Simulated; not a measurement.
## Be5Au: pressure against volume

Be5Au, F-43m, a = 6.072 Å. The structure is a COD entry; whether it is the stable form wasn't checked. The program: PBEsol, PAW, 420 eV, Γ-centred 10×10×10 mesh on 6 atoms, Gaussian smearing 0.10 eV; no spin polarisation. Shape and atoms are relaxed at each volume; pressure is positive in compression.

```tsv
V (Å³/atom)	P (GPa)
8.209	?
8.489	16.54
8.769	10.19
9.049	4.72
9.329	0.01
9.609	-4.06
9.888	-7.57
10.262	-11.52
```

Take V0 = 9.329 Å³/atom, count pressures from its P0 = 0.01 GPa, fit the third-order Birch–Murnaghan form to the other rows, and predict the missing pressure.

With the Eulerian strain f = ½[(V0/V)^(2/3) − 1] and y = (P − P0)/[3f(1 + 2f)^(5/2)], the form is the line y = B0 + 1.5 B0 (B0′ − 4) f. Rows (f, y): 0.03246, 145.0; 0.02107, 145.3; 0.01026, 145.4; -0.00976, 146.0; -0.01903, 146.3; -0.03078, 146.4. Means f = 0.0007033, y = 145.73; Σ(Δf)² = 0.003005, ΣΔfΔy = -0.07026; the slope is their ratio. y = 145.7 − 23.38 f GPa, so B0 = 145.7 GPa and B0′ = 4 + 2 × (-23.38)/(3 × 145.7) = 3.89. At V = 8.209, f = 0.04450, y = 144.66 and P = 23.91 GPa. The run gave 23.92 GPa, so the fit is 0.01 GPa too low, within twice the rms miss on the fitted rows (0.007 GPa).

Spin–orbit coupling is left out, which can shift energies with elements as heavy as these.

Wall times with 6 atoms in the input, where recorded: PBEsol relaxation (7 runs), 11 to 13 s each on one thread of Arm Neoverse V1; PBEsol cell relaxation, 20 s on one thread of Arm Neoverse V2. Each time covers all that its run computed. The hosts were shared, so the times are rough. The program was a development build.
